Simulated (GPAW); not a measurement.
A run of GPAW 26.7.0 is set up as follows.

Contents of run.py:

```python
from ase.io import read
from gpaw import PW
from gpaw.dft import DFT

atoms = read('TbO2.xyz')
atoms.set_initial_magnetic_moments([6.0, 0.0, 0.0])

dft = DFT(atoms,
          mode=PW(800),
          xc='PBE',
          kpts={'size': (9, 9, 9), 'gamma': True},
          occupations={'name': 'fermi-dirac', 'width': 0.05},
          nbands=31,
          convergence={'density': 1e-05, 'energy': 1e-05},
          maxiter=150,
          txt='gpaw.txt')
print(f'Energy: {dft.calculate_energy():.6f} eV')
print('Forces (eV/A):')
print(dft.calculate_forces().round(4))
print('Stress (eV/A^3):', dft.calculate_stress().round(6))
print('Moments:', dft.magmoms()[1].round(3))
dft.write_gpw_file('gs.gpw')
```

File TbO2.xyz:

```xyz
3
Lattice="0.0000000000 2.6100000000 2.6100000000 2.6100000000 0.0000000000 2.6100000000 2.6100000000 2.6100000000 0.0000000000" Properties=species:S:1:pos:R:3 pbc="T T T"
Tb     0.0000000000      0.0000000000      0.0000000000
O      3.9150000000      3.9150000000      3.9150000000
O      1.3050000000      1.3050000000      1.3050000000
```

Potentials or basis: GPAW PAW data sets (gpaw-data 1.2.1), pw.

Run with:

```console
$ OMP_NUM_THREADS=1 python run.py
```

What does it give for the band gap on the k mesh?

0.22 eV, indirect (least direct gap 0.27 eV).

Estimate the site moments.

Tb +6.23; O +0.22 μB.

What does it give for the net moment?

6.98 μB per cell.

Predict the pressure.

13.9 GPa.

Caveat: one-centre terms of the f shell are cut off; the magnetic or orbital state may not be the lowest; spin-orbit coupling is left out, which moves the levels of the heavy elements; an odd mesh through Γ misses points on the zone boundary, where band edges often lie; without U or exact exchange the f levels are misplaced, which can shift volumes. The state reached can hang on the start; a lower one may exist.

The gap isn't set beside the measured one, since this odd mesh misses points on the zone boundary.

Time and hardware: a run of the PBE single point behind this (3 atoms in its input) needed 1.7 min (wall time) on one thread of Arm Neoverse V2. The host was shared with other jobs, which can slow a run.
